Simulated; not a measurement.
# SO₃: ¹⁷O NMR of the central transition

Cell: a computed structure from the Materials Project (it need not be an observed phase), taken as it stands.

Space group P2_1/c (No. 14); a = 6.1389, b = 4.0611, c = 9.0853 Å, β = 109.66°.

```
site  Wyckoff  site symmetry       x       y       z
   S       4e              1  0.8221  0.5251  0.2060
  O5       4e              1  0.2809  0.3083  0.9356
  O6       4e              1  0.7063  0.1410  0.7930
  O9       4e              1  0.9961  0.7255  0.8315
```

One atom of each set is listed.

Method: Kohn–Sham DFT, r2SCAN, plane waves and PAW, scalar-relativistic, 500 eV cutoff, Γ-centred 4×6×3 k-points, Fermi–Dirac smearing 0.02 eV.

¹⁷O has I = 5/2 and Q = -25.58 mb (Pyykkö 2018); at 14.1 T its Larmor frequency is ν₀ = 81.4 MHz. Only the quadrupole interaction is simulated: positions count from each site's isotropic chemical shift, and shift anisotropy, dipolar and J coupling are left out.

(1) Give C_Q, η, the quadrupolar product P_Q = |C_Q|(1 + η²/3)^½, the second-order isotropic shift and the breadth of the pattern (static powder) for each O site.

Results:

(1) 

```csv
site,first shell,C_Q (MHz),η,P_Q (MHz),δ_QIS (ppm),breadth (kHz)
O5,1 S at 1.40 Å,-6.89,0.12,6.91,-43.2,20.1
O6,1 S at 1.40 Å,-6.88,0.10,6.89,-43.0,19.8
O9,"2 S at 1.63 Å, angle 125°",-10.9,0.63,11.6,-121,71.1
```

δ_QIS = −(ν_Q²/30ν₀²)[I(I+1) − 3/4](1 + η²/3) × 10⁶ ppm with ν_Q = 3|C_Q|/[2I(2I−1)]; it falls as 1/B₀² in ppm, and the breadth as 1/B₀ in kHz.

At O5 and O6 V_zz points along its bond to S (within 2°) in each case. At O9 V_zz runs parallel to the line that joins its two neighbours (within 2°).

The largest force is 0.5 eV/Å, so the atoms aren't at the calculated equilibrium and relaxing them would move these values.

Cost: the run behind this (16 atoms in its input) took 57 s of wall time on one thread of Arm Neoverse V2. The command was `dft run input.yaml --threads 1 --pin off --max-ram 2560MiB --backend cpu --events-out ev --progress --plain --runs-dir out`. The host was shared, and the program was a development build.
